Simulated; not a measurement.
Input and command of a calculation (plane waves; scalar-relativistic PAW potentials unless the input names others):

```yaml
crystal:
  lattice:
    - [4.3225855762, 0.0, 0.0]
    - [-2.1612927881, 3.743468919, 0.0]
    - [0.0, 0.0, 6.577805]
  atoms:
    - { symbol: Al, position: [0.3333333333, 0.6666666667, 0.000683], spin: 2.0 }
    - { symbol: Al, position: [0.6666666667, 0.3333333333, 0.500683] }
    - { symbol: As, position: [0.3333333333, 0.6666666667, 0.375317] }
    - { symbol: As, position: [0.6666666667, 0.3333333333, 0.875317] }
basis:
  ecutwfc: 420
kpoints:
  mp_grid: { grid: [12, 12, 4] }
hamiltonian:
  xc: pbesol
scf:
  occupations: { method: gaussian, width: 0.05 }
  max_iter: 75
output:
  forces: true
  eigenvalues: true
  stress: true
```

```bash
dft run input.yaml --threads 1 --pin off --max-ram 2560MiB --backend cpu --events-out ev --progress --plain --runs-dir out
```

**Question.** What is wrong with this input?

**Answer.** The program refuses it, because of a moment without spin polarisation (crystal.atoms[0].spin: not typed → 2.0). Without that key it is accepted.

Abridged log:
```
Error: inconsistent input (magnetization.spin_polarized): false but per-atom `spin:`, `per_species`, `initial_magnetization`, `magnetic_field`, or `spin_locking` is set
```